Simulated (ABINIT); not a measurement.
# AlPt (Pm-3m) in ABINIT: convergence with smearing width

Aim: find how far smearing width must go before the results for AlPt settle, at PBE. This setting moves, with any that are tied to it; all else stays.

All numbers are computed with ABINIT 10.8.3 (patched build); they aren't measurements. Logs are shortened: lines on timing, memory, paths and dates and some standing lists are left out, and cuts for length are marked. The log counts tension as positive stress, the text compression.

## Step 1: Starting point

Symmetry: Pm-3m, No. 221, cubic system. Conventional cell: a = 3.092 Å, b = 3.092 Å, c = 3.092 Å, α = 90.00°, β = 90.00°, γ = 90.00°. Around Pt (site symmetry m-3m) lie 8 Al at 2.68 Å. Around Al (site symmetry m-3m) lie 8 Pt at 2.68 Å.

Measurements of this composition are mostly on another form, of space group No. 198.

## Step 2: With smearing width 0.272 eV

Contents of run.abi:

```
# Pseudopotentials
pp_dirpath "./"
pseudos "Pt.upf, Al.upf"

# Structure
acell 3*1.0
rprim
     5.8421752417     0.0000000000     0.0000000000
     0.0000000000     5.8421752417     0.0000000000
     0.0000000000     0.0000000000     5.8421752417
ntypat 2
znucl 78 13
natom 2
typat 1 2
xred
     0.5000000000     0.5000000000     0.5000000000
     0.0000000000     0.0000000000     0.0000000000

# Plane-wave basis
ecut 1142.878222 eV

# k points
kptopt 1
ngkpt 9 9 9
nshiftk 1
shiftk 0.0 0.0 0.0

# Exchange and correlation
ixc 11

# Bands and occupations
nband 15
occopt 3
tsmear 0.272 eV

# SCF cycle
nstep 100
tolvrs 1.0e-10

# Output
iomode 3
prtwf 0
prtden 0
prteig 0
prtebands 0
enunit 1
```

Potentials or basis: PseudoDojo NC SR PBE v0.5 standard.

The run is started by

```console
$ abinit run.abi > log 2>&1
```

run.abo:

```text
.Version 10.8.3 of ABINIT
 Symmetries : space group Pm -3 m (#221); Bravais cP (primitive cubic)
================================================================================
 Values of the parameters that define the memory need of the present run
     intxc =       0    ionmov =       0      iscf =       7    lmnmax =       8
     lnmax =       8     mgfft =      36  mpssoang =       4    mqgrid =    3001
     natom =       2  nloc_mem =       1    nspden =       1   nspinor =       1
    nsppol =       1      nsym =      48    n1xccc =    2501    ntypat =       2
    occopt =       3   xclevel =       2
       mpw =        2612          nfft =       46656          nkpt =          35
================================================================================
================================================================================

--------------------------------------------------------------------------------
------------- Echo of variables that govern the present computation ------------
--------------------------------------------------------------------------------
 -outvars: echo values of preprocessed input variables --------
            acell      1.0000000000E+00  1.0000000000E+00  1.0000000000E+00 Bohr
              amu      1.95080000E+02  2.69815390E+01
             ecut      4.20000000E+01 Hartree
           enunit           1
              ixc          11
         kptrlatt        9    0    0      0    9    0      0    0    9
          kptrlen      5.25795772E+01
            natom           2
            nband          15
            ngfft          36      36      36
             nkpt          35
            nstep         100
             nsym          48
           ntypat           2
           occopt           3
           prtden           0
        prtebands           0
           prteig           0
            prtwf           0
            rprim      5.8421752417E+00  0.0000000000E+00  0.0000000000E+00
                       0.0000000000E+00  5.8421752417E+00  0.0000000000E+00
                       0.0000000000E+00  0.0000000000E+00  5.8421752417E+00
          spgroup         221
           tolvrs      1.00000000E-10
           tsmear      9.99581563E-03 Hartree
            typat      1  2
           xangst      1.5457729990E+00  1.5457729990E+00  1.5457729990E+00
                       0.0000000000E+00  0.0000000000E+00  0.0000000000E+00
            xcart      2.9210876208E+00  2.9210876208E+00  2.9210876208E+00
                       0.0000000000E+00  0.0000000000E+00  0.0000000000E+00
             xred      5.0000000000E-01  5.0000000000E-01  5.0000000000E-01
                       0.0000000000E+00  0.0000000000E+00  0.0000000000E+00
            znucl       78.00000   13.00000

================================================================================

 chkinp: Checking input parameters for consistency.

================================================================================
== DATASET  1 ==================================================================

--- !DatasetInfo
iteration_state: {dtset: 1, }
dimensions: {natom: 2, nkpt: 35, mband: 15, nsppol: 1, nspinor: 1, nspden: 1, mpw: 2612, }
cutoff_energies: {ecut:  42.0, pawecutdg:  -1.0, }
electrons: {nelect:   2.10000000E+01, charge:   0.00000000E+00, occopt:   3.00000000E+00, tsmear:   9.99581563E-03, }
[... 82 lines left out ...]
 Integrated electronic density in atomic spheres:
 ------------------------------------------------
 Atom  Sphere_radius  Integrated_density
    1        2.00000         14.53797554
    2        2.00000          0.86505390
================================================================================

 ----iterations are completed or convergence reached----

 Mean square residual over all n,k,spin=   89.962E-07; max=  24.389E-04
 reduced coordinates (array xred) for    2 atoms
       0.500000000000      0.500000000000      0.500000000000
       0.000000000000      0.000000000000      0.000000000000
 rms dE/dt=  0.0000E+00; max dE/dt=  0.0000E+00; dE/dt below (all hartree)
    1       0.000000000000      0.000000000000      0.000000000000
    2       0.000000000000      0.000000000000      0.000000000000

 cartesian coordinates (angstrom) at end:
    1      1.54577299895601     1.54577299895601     1.54577299895601
    2      0.00000000000000     0.00000000000000     0.00000000000000

 cartesian forces (hartree/bohr) at end:
    1     -0.00000000000000    -0.00000000000000    -0.00000000000000
    2     -0.00000000000000    -0.00000000000000    -0.00000000000000
 frms,max,avg= 0.0000000E+00 0.0000000E+00   0.000E+00  0.000E+00  0.000E+00 h/b

 cartesian forces (eV/Angstrom) at end:
    1     -0.00000000000000    -0.00000000000000    -0.00000000000000
    2     -0.00000000000000    -0.00000000000000    -0.00000000000000
 frms,max,avg= 0.0000000E+00 0.0000000E+00   0.000E+00  0.000E+00  0.000E+00 e/A
 length scales=  1.000000000000  1.000000000000  1.000000000000 bohr
              =  0.529177210544  0.529177210544  0.529177210544 angstroms
 Fermi (or HOMO) energy (eV) =  12.87193   Average Vxc (eV)= -12.47079
 Eigenvalues (   eV  ) for nkpt=  35  k points:
 kpt#   1, nband= 15, wtk=  0.00137, kpt=  0.0000  0.0000  0.0000 (reduced coord)
 -86.19822  -40.33755  -40.33755  -40.33755    1.28300    7.23893    7.23893   10.18591
  10.18591   10.18591   16.69658   16.69658   16.69658   21.85155   22.07136
 prteigrs : prtvol=0 or 1, do not print more k-points.

--- !EnergyTerms
iteration_state     : {dtset: 1, }
comment             : Components of total free energy in Hartree
kinetic             :  3.82545558357828E+01
hartree             :  2.99659997488575E+01
xc                  : -2.49251364721987E+01
Ewald energy        : -8.82744100235137E+01
psp_core            :  3.22494061499759E+00
local_psp           : -9.95542318050389E+01
non_local_psp       :  8.33356400196410E+00
internal            : -1.32974718099149E+02
'-kT*entropy'       : -6.26294233695682E-03
total_energy        : -1.32980981041486E+02
total_energy_eV     : -3.61859683848936E+03
band_energy         : -1.12567835465724E+01
...

 Cartesian components of stress tensor (hartree/bohr^3)
  sigma(1 1)=  8.29730188E-06  sigma(3 2)=  0.00000000E+00
  sigma(2 2)=  8.29730188E-06  sigma(3 1)=  0.00000000E+00
  sigma(3 3)=  8.29730188E-06  sigma(2 1)=  0.00000000E+00

-Cartesian components of stress tensor (GPa)         [Pressure= -2.4412E-01 GPa]
- sigma(1 1)=  2.44115049E-01  sigma(3 2)=  0.00000000E+00
- sigma(2 2)=  2.44115049E-01  sigma(3 1)=  0.00000000E+00
- sigma(3 3)=  2.44115049E-01  sigma(2 1)=  0.00000000E+00

== END DATASET(S) ==============================================================
================================================================================

 -outvars: echo values of variables after computation  --------
            acell      1.0000000000E+00  1.0000000000E+00  1.0000000000E+00 Bohr
           etotal     -1.3298098104E+02
            fcart     -0.0000000000E+00 -0.0000000000E+00 -0.0000000000E+00
                      -0.0000000000E+00 -0.0000000000E+00 -0.0000000000E+00
            rprim      5.8421752417E+00  0.0000000000E+00  0.0000000000E+00
                       0.0000000000E+00  5.8421752417E+00  0.0000000000E+00
                       0.0000000000E+00  0.0000000000E+00  5.8421752417E+00
           strten      8.2973018784E-06  8.2973018784E-06  8.2973018784E-06
                       0.0000000000E+00  0.0000000000E+00  0.0000000000E+00
           xangst      1.5457729990E+00  1.5457729990E+00  1.5457729990E+00
                       0.0000000000E+00  0.0000000000E+00  0.0000000000E+00
             xred      5.0000000000E-01  5.0000000000E-01  5.0000000000E-01
                       0.0000000000E+00  0.0000000000E+00  0.0000000000E+00
 Calculation completed.
```

Wall time 40 s (1 thread of Arm Neoverse V1, shared host); peak memory 0.08 GiB.

Results:

| Quantity | Value |
| --- | --- |
| Free energy | -3618.5968 eV |
| Pressure | -0.2 GPa |
| Band gap on the k mesh | none (metal or under the smearing width) |
| Valence electrons inside the program's atomic spheres | Pt 14.54; Al 0.87 |

## Step 3: With smearing width 0.2 eV

Changes to run.abi since step 2:

```diff
@@ -33,3 +33,3 @@
 occopt 3
-tsmear 0.272 eV
+tsmear 0.2 eV
```

Potentials or basis: PseudoDojo NC SR PBE v0.5 standard.

The run is started by

```console
$ abinit run.abi > log 2>&1
```

Wall time 40 s (1 thread of Arm Neoverse V1, shared host); peak memory 0.08 GiB.

Results (log left out):

```yaml
Free_energy: -3618.5575 eV
Pressure: -0.4 GPa
Band_gap_on_the_k_mesh: none (metal or under the smearing width)
Valence_electrons_inside_the_program's_atomic_spheres: Pt 14.54; Al 0.86
```

## Step 4: With smearing width 0.136 eV

Changes to run.abi since step 3:

```diff
@@ -33,3 +33,3 @@
 occopt 3
-tsmear 0.2 eV
+tsmear 0.136 eV
```

The run is started by

```console
$ abinit run.abi > log 2>&1
```

Run time: 40 s. Hardware: 1 thread of Arm Neoverse V1, shared host; peak memory 0.08 GiB.

It converged, with:

| Item | Value |
| --- | --- |
| Free energy | -3618.5325 eV |
| Pressure | -0.5 GPa |
| Band gap on the k mesh | none (metal or under the smearing width) |
| Valence electrons inside the program's atomic spheres | Pt 14.54; Al 0.86 |

## Step 5: With smearing width 0.1 eV

Changes to run.abi since step 4:

```diff
@@ -33,3 +33,3 @@
 occopt 3
-tsmear 0.136 eV
+tsmear 0.1 eV
```

The run is started by

```console
$ abinit run.abi > log 2>&1
```

Run time: 40 s. Hardware: 1 thread of Arm Neoverse V1, shared host; peak memory 0.08 GiB.

It converged, with:

- Free energy: -3618.5224 eV
- Pressure: -0.5 GPa
- Band gap on the k mesh: none (metal or under the smearing width)
- Valence electrons inside the program's atomic spheres: Pt 14.54; Al 0.86

## Step 6: With smearing width 0.05 eV

Changes to run.abi since step 5:

```diff
@@ -33,3 +33,3 @@
 occopt 3
-tsmear 0.1 eV
+tsmear 0.05 eV
```

Potentials or basis: PseudoDojo NC SR PBE v0.5 standard.

The run is started by

```console
$ abinit run.abi > log 2>&1
```

Wall time 40 s (1 thread of Arm Neoverse V1, shared host); peak memory 0.08 GiB.

Results (log left out):

```yaml
Free_energy: -3618.5128 eV
Pressure: -0.6 GPa
Band_gap_on_the_k_mesh: none (metal or under the smearing width)
Valence_electrons_inside_the_program's_atomic_spheres: Pt 14.54; Al 0.86
```

## Step 7: With smearing width 0.025 eV

Changes to run.abi since step 6:

```diff
@@ -33,3 +33,3 @@
 occopt 3
-tsmear 0.05 eV
+tsmear 0.025 eV
```

The run is started by

```console
$ abinit run.abi > log 2>&1
```

It took 40 s on 1 thread of Arm Neoverse V1, shared host; peak memory 0.08 GiB.

Results (log left out):

* Free energy: -3618.5099 eV
* Pressure: -0.6 GPa
* Band gap on the k mesh: none (metal or under the smearing width)
* Valence electrons inside the program's atomic spheres: Pt 14.54; Al 0.86

## Step 8: With smearing width 0.01 eV

Changes to run.abi since step 7:

```diff
@@ -33,3 +33,3 @@
 occopt 3
-tsmear 0.025 eV
+tsmear 0.01 eV
```

The run is started by

```console
$ abinit run.abi > log 2>&1
```

It took 40 s on 1 thread of Arm Neoverse V1, shared host; peak memory 0.08 GiB.

The run converged. Its results:

| Item | Value |
| --- | --- |
| Free energy | -3618.5088 eV |
| Pressure | -0.6 GPa |
| Band gap on the k mesh | none (metal or under the smearing width) |
| Valence electrons inside the program's atomic spheres | Pt 14.54; Al 0.86 |

## Step 9: The series at a glance

| smearing width | energy less the tightest run, at zero smearing (meV/atom) | pressure (GPa) | SCF cycles | CPU time (s) | peak memory (GiB) |
| --- | --- | --- | --- | --- | --- |
| 0.272 eV | -1.56 | -0.24 | 8 | 40 | 0.08 |
| 0.2 eV | -1.29 | -0.40 | 8 | 40 | 0.08 |
| 0.136 eV | -1.15 | -0.49 | 8 | 40 | 0.08 |
| 0.1 eV | -0.90 | -0.53 | 8 | 40 | 0.08 |
| 0.05 eV | -0.35 | -0.57 | 8 | 40 | 0.08 |
| 0.025 eV | -0.17 | -0.59 | 8 | 40 | 0.08 |
| 0.01 eV | 0.00 | -0.61 | 8 | 40 | 0.08 |

Against the tightest run, the energy stays within 1 meV/atom from 0.1 eV on; the pressure stays within 0.1 GPa from 0.1 eV on. Narrower smearing needs a denser k mesh, so at a fixed mesh the narrowest width isn't the most accurate. The tightest run that finished is the yardstick and may itself not be fully converged.
